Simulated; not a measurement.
Take a crystal in which Rh has been replaced by Ir on all its sites, with the cell rescaled by a rough guess (in some cases also distorted within its space group) and nothing relaxed:

```
Zr Ir
1.0
     4.00855    0.00000    0.00000
     0.00000    4.00855    0.00000
     0.00000    0.00000    4.00855
Zr Ir
1 3
Direct
  0.00000 0.00000 0.00000
  0.00000 0.50000 0.50000
  0.50000 0.00000 0.50000
  0.50000 0.50000 0.00000
```

Method: DFT PBE, scalar-relativistic, plane waves, PAW.

Plane waves to 420 eV, a k mesh through Γ of 10×10×10 on the computed 4-atom cell and Gaussian smearing (0.10 eV); no spin polarisation.

Q: What pressure does the cell carry?

A: The pressure is -6.1 GPa (positive in compression), so the cell would contract.

Q: Is it a metal on this mesh?

A: Yes, a band crosses the Fermi level.

Q: What is its energy against the elements in their standard states?

A: -0.727 eV/atom at this unrelaxed geometry, with the elements in the same functional.

Spin-orbit coupling is left out, which matters for the bands of heavy elements.

Run times: 3 timed runs behind this took 6.1 to 11 s of wall time each, on 1 to 2 threads (processor not recorded). Of these: PBE single point, 6.1 s on one thread. The program was a development build.
